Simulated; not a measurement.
Structure: ZrZnN2 (P3m1) from a database structure, at its r2SCAN minimum. Space group P3m1 (No. 156), trigonal; conventional cell a = 3.279 Å, c = 5.275 Å, 12.28 Å³ an atom. Zr is surrounded by 6 N at 2.13–2.33 Å; Zn is surrounded by 4 N at 1.93–2.14 Å; N is surrounded by 3 Zn at 2.14 Å and 3 Zr at 2.33 Å; N is surrounded by 1 Zn at 1.93 Å and 3 Zr at 2.13 Å.

```cif
data_structure
_symmetry_space_group_name_H-M 'P3m1'
_symmetry_Int_Tables_number 156
_cell_length_a 3.2791
_cell_length_b 3.2791
_cell_length_c 5.2746
_cell_angle_alpha 90.000
_cell_angle_beta 90.000
_cell_angle_gamma 120.000
_cell_volume 49.12
loop_
_atom_site_label
_atom_site_type_symbol
_atom_site_symmetry_multiplicity
_atom_site_Wyckoff_symbol
_atom_site_fract_x
_atom_site_fract_y
_atom_site_fract_z
_atom_site_occupancy
Zr1 Zr 1 a 0.00000 0.00000 0.00226 1
Zn1 Zn 1 c 0.66667 0.33333 0.45024 1
N1 N 1 b 0.33333 0.66667 0.26041 1
N2 N 1 c 0.66667 0.33333 0.81706 1
```

3 runs of a plane-wave code on this cell differ in the functional (and in the settings that go with it). Levels are in eV from each run's valence top; v1 is the last filled band, c1 the first empty one.

Run A, mean stress -1.1 GPa (compression positive):

| point | v2 | v1 | c1 | c2 |
| --- | --- | --- | --- | --- |
| Γ | 0.00 | 0.00 | 4.66 | 4.90 |
| M | -2.35 | -1.58 | 3.93 | 6.81 |
| K | -2.27 | -0.92 | 4.81 | 5.81 |

Run B, mean stress +1.0 GPa (compression positive):

| point | v2 | v1 | c1 | c2 |
| --- | --- | --- | --- | --- |
| Γ | 0.00 | 0.00 | 3.57 | 3.81 |
| M | -2.17 | -1.50 | 2.94 | 5.62 |
| K | -2.13 | -0.82 | 3.76 | 4.71 |

Run C, mean stress -1.0 GPa (compression positive):

| point | v2 | v1 | c1 | c2 |
| --- | --- | --- | --- | --- |
| Γ | 0.00 | 0.00 | 3.91 | 4.05 |
| M | -2.19 | -1.53 | 3.17 | 5.90 |
| K | -2.12 | -0.83 | 4.00 | 4.95 |

Problem. Match the runs to r2SCANh, DDH-PBE0, PBE0.

Solution. A is PBE0, B is DDH-PBE0, C is r2SCANh. In order of the gap: DDH-PBE0 2.91, r2SCANh 3.16, PBE0 3.92 eV.

Calculated for a static, non-magnetic cell.

The stress of a hybrid is loosely converged in these runs.

The meshes of the hybrids are coarse, so their gaps aren't converged to the digits shown.

Run times: 7 timed runs behind this (inputs of 4 atoms) needed 15 s to 4.8 min of wall time each (median 2.5 min), on 2 threads of Arm Neoverse N1. For example: PBE band structure, 15 s; PBE relaxation, 55 s; r2SCAN relaxation, 1.7 min; PBE0 single point, 2.9 min; r2SCANh single point, 3.5 min. Launch command: `dft run input.yaml --threads 2 --pin off --max-ram 2211MiB --backend cpu --events-out ev --progress --plain --runs-dir out`. This isn't a like-for-like benchmark. The hosts were shared with other jobs. The program was a development build.
